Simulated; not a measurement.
Crystal: Li2Se.

```
Se Li
1.0
     0.00000    3.00250    3.00250
     3.00250    0.00000    3.00250
     3.00250    3.00250    0.00000
Se Li
1 2
Direct
  0.00000 0.00000 0.00000
  0.75000 0.75000 0.75000
  0.25000 0.25000 0.25000
```

Program: an electronic-structure code. Alike in all runs: task band structure; potentials or basis built-in PAW; no spin polarisation; cell as given; smearing fixed. Hardware: 2 threads of AMD EPYC 7R13 Processor (Zen 3), with other jobs on the host.

Task: Order these runs on this cell by their wall time, lowest first.
A. level PBE0; k mesh 6 × 6 × 6; cutoff (eV) 420; level pbe0
B. level LDA; k mesh 8 × 8 × 8; cutoff (eV) 420; level lda
C. level r2SCAN; k mesh 8 × 8 × 8; cutoff (eV) 500; level r2scan

Result: B (0.75 s), C (1.9 s), A (27 s).

Not every run made on this cell is shown here.
